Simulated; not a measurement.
The system is SiO2.

```
Si O
1.0
     5.06052    0.00000    0.00000
    -2.53026    4.38254    0.00000
     0.00000    0.00000    5.54135
Si O
3 6
Direct
  0.50000 0.00000 0.00000
  0.50000 0.50000 0.66667
  0.00000 0.50000 0.33333
  0.20861 0.79139 0.16667
  0.20861 0.41721 0.50000
  0.41721 0.20861 0.83333
  0.79139 0.20861 0.16667
  0.79139 0.58279 0.50000
  0.58279 0.79139 0.83333
```

The cell comes from a database or a generator and needn't be the stable form of this composition.

Base run:

| Item | Value |
| --- | --- |
| Program | unnamed code |
| Functional | r2SCAN |
| Potentials or basis | built-in PAW |
| Cutoff | 500 eV (not typed: the program's choice for these potentials) |
| k mesh | 6 × 6 × 5 |
| Occupations | fermi-dirac, width 0.05 eV |
| Spin | no spin polarisation |

Its results: band gap on the k mesh 6.30 eV, indirect (least direct gap 6.49 eV); pressure 0.1 GPa; largest force 0.031 eV/Å.

**Question.** The run is repeated on the same cell with these changes: functional from r2SCAN to PBEsol; cutoff from 500 eV (not typed: the program's choice for these potentials) to 420 eV (not typed: the program's choice for these potentials). What comes out?

**Answer.** Band gap on the k mesh 5.62 eV, indirect (least direct gap 5.82 eV); pressure 2.4 GPa; largest force 0.162 eV/Å.

r2SCAN gives the wider gap, since meta-GGAs in the generalised Kohn-Sham scheme recover part of the derivative discontinuity.

Caveats: odd divisions of the mesh miss points on the zone boundary, where band edges often lie, so the gap on the mesh can be too wide; the PAW data sets come from PBE, with cores solved anew for the run's functional, which leaves a small shift of forces and pressure.

A k mesh can miss the band edges.

Cost: of two timed runs behind this (inputs of 9 atoms), the shorter took 9.2 s of wall time and the longer 16 s, on 4 threads of Arm Neoverse V2. Launch command: `dft run input.yaml --threads 4 --pin off --max-ram 11264MiB --backend cpu --events-out ev --progress --plain --runs-dir out`. The hosts were shared, so the times are rough. The program was a development build.
